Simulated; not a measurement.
Nb: pressure and energy above lowest point against volume scale

Free energy against uniform scaling of the volume at fixed shape and fractions; periodic cell, basis, potentials, k mesh and filling as listed. The results are calculated, by an electronic-structure code.

The cell before it is scaled or strained (space group Fm-3m, No. 225):
```
cell vectors (Å)
   0.0000     2.1150     2.1150
   2.1150     0.0000     2.1150
   2.1150     2.1150     0.0000
atoms (fractions of the cell vectors)
Nb  0.00000  0.00000  0.00000
```

Settings of every row: functional PBE; dispersion none; potentials PAW; wave cutoff 500 eV; density cutoff 2000 eV; k mesh 12x12x12; k shift 0x0x0; occupations fermi dirac; smearing width 0.15 eV; spin none.

Limits: coarse k mesh, up to 40 meV an atom off.

```csv
row,volume scale,V (Å³/atom),pressure (GPa),energy above lowest point (meV/atom)
1,0.94,17.786,9.94,30.1
2,0.96,18.165,5.97,11.3
3,0.98,18.543,2.35,1.6
4,1,18.922,-0.95,0
5,1.02,19.3,-3.96,5.9
6,1.04,19.679,-6.71,18.5
7,1.06,20.057,?,?
```

Question: what pressure and energy above lowest point should row 7 give?

Worked fit of pressure. Take u = (V_r/V)^(2/3) − 1 with V_r = 18.733 Å³ an atom, which is twice the finite (Eulerian) strain; such expansions in the strain, on which the Birch-Murnaghan equation of state is built, carry the rest volume and the bulk modulus. The shown rows have u = 0.03519, 0.02074, 0.00682, -0.00667, -0.01968, -0.03231. Least squares give pressure = 0.658 + 245.12 × u + 529.7 × u² GPa; a straight line predicts inner rows, each left out in turn, worse (root mean square 0.23 against 0.0044 GPa). All shown rows lie on it to the printed digit. The pressure vanishes at u = -0.0027, or V = 18.81 Å³ an atom, and there the bulk modulus at fixed shape and fractions is B = −V dP/dV = (2/3)(1 + u) dP/du = 161 GPa. The withheld row has u = -0.04451, so the fit gives 0.658 + 245.12 × (-0.04451) + 529.7 × (-0.04451)² = -9.20 GPa.

The calculation gave -9.2 GPa. The fit meets it to the printed digit. This row lies beyond the range of the fit.

Worked fit of energy above lowest point. Take u = (V_r/V)^(2/3) − 1 with V_r = 18.733 Å³ an atom, which is twice the finite (Eulerian) strain; such expansions in the strain, on which the Birch-Murnaghan equation of state is built, carry the rest volume and the bulk modulus. The shown rows have u = 0.03519, 0.02074, 0.00682, -0.00667, -0.01968, -0.03231. Least squares give energy above lowest point = −0.17 + 110.8 × u + 21308 × u² meV/atom; a straight line predicts inner rows, each left out in turn, worse (root mean square 9.3 against 0.036 meV/atom). All shown rows lie on it to the printed digit. Its lowest point lies at u = -0.0026, or V = 18.81 Å³ an atom, and the curvature there gives the bulk modulus at fixed shape and fractions, B = (4/9)(1 + u)² E″(u)/V = 161 GPa. The withheld row has u = -0.04451, so the fit gives −0.17 + 110.8 × (-0.04451) + 21308 × (-0.04451)² = 37.1 meV/atom.

The calculation gave 37.3 meV/atom. The fit lies 0.2 meV/atom (0.54 % of the column's range) below it; its largest miss of a shown row is 0.0 meV/atom. This row lies beyond the range of the fit.

Time and hardware: 7 timed runs behind this took 1.1 to 1.3 s of wall time each (median 1.2 s), on one thread of Arm Neoverse V1. The hosts were shared, and the program was a development build.
